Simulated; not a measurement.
Ionic part of the dielectric constant of CsI at 5 GPa, mode by mode

Method: DFT PBE, scalar-relativistic, plane waves, PAW. Settings: 420 eV plane-wave cutoff, Γ-centred 6×6×6 mesh, fixed occupations. No spin polarisation. Phonons by linear response, acoustic sum rule imposed.

The structure is cubic, space group Fm-3m (No. 225). Conventional cell: a = 7.136 Å, b = 7.136 Å, c = 7.136 Å, α = 90.00°, β = 90.00°, γ = 90.00°. Cs (site symmetry m-3m) has 6 I at 3.57 Å as nearest neighbours. I (site symmetry m-3m) has 6 Cs at 3.57 Å as nearest neighbours.

Spin–orbit coupling is left out, which matters for heavy elements. Other phases may be more stable at this pressure.

The primitive cell has V = 90.85 Å³ and ε∞,yy = 3.269. Each polar mode adds Δε = (4.92064×10⁷/V)·S/ν² along y, with S its oscillator strength in e²/amu, ν in cm⁻¹ and V in Å³.

Problem. From these modes, find each Δε and ε0,yy.
```
ν (cm⁻¹) S_yy (e²/amu)
   100.1        0.02231
```

Solution.
| ν (cm⁻¹) | Δε |
| --- | --- |
| 100.1 | 1.21 |

The sum is 1.206, so ε0,yy = 4.47; the run's tensor has 4.47.

Problem. Where do the longitudinal modes lie for a wave vector along y?

Solution. At 117 cm⁻¹. The Lyddane–Sachs–Teller product Π(ν_LO/ν_TO)² = 1.37 matches ε0/ε∞ = 1.37.

This rock-salt form isn't the usual stable structure of the compound at low pressure.

Time and hardware: the PBE phonon run behind this took 59 s on one thread (processor not recorded). The program was a development build.
